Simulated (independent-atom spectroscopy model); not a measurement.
**CsCSN: X-ray fluorescence**

Material: CsCSN, density 3.014 g/cm³ (from a cell in the Crystallography Open Database). Calculated with the Sherman equation for a thick sample under monochromatic light: primary fluorescence only, ideal detector. Only a fixed set of main lines is modelled (Kα, Kβ; from Sc Lℓ, Lη, Lα, Lβ1-4,6,15, Lγ1-3; from Gd Mα and Mβ, which are rough), and Siegbahn partners within 80 eV are merged at their weighted mean. Lines under 1 keV or 0.3 % are left out.

Input settings:

```yaml
task: "xrf"
elements: ["Cs", "C", "S", "N"]
counts: [1, 1, 1, 1]
density: 3.014   # g/cm^3
photon_energy: 15.0   # keV
incidence_angle: 60   # deg
take_off_angle: 40   # deg
```

Conditions: 15 keV photons, incidence 60°, take-off 40° from the surface.

```
energy (keV)  assignment  relative intensity  depth (μm)
       2.307     S Kα1,2                 3.9         1.8
       3.795       Cs Lℓ                 2.9         4.4
       4.142       Cs Lη                 1.5         5.4
       4.285    Cs Lα1,2               100.0         5.8
       4.620      Cs Lβ1                68.7         7.0
       4.690    Cs Lβ3,4                39.0         7.2
       4.781      Cs Lβ6                 1.1         7.5
       4.935   Cs Lβ2,15                21.1         8.1
       5.281      Cs Lγ1                 6.6         4.3
       5.549    Cs Lγ2,3                 4.5         3.7
```

The depth is the 1/e sampling depth of each line in this geometry.

Task: How do the shares of the listed intensity compare with the atomic fractions?

Result: Cs: 98.4 % of the intensity, 25.0 % of the atoms; S: 1.6 % of the intensity, 25.0 % of the atoms. Excitation, fluorescence yield and absorption in the matrix differ from line to line. No peak is listed for C, N (not excited, outside the range or under the cut).
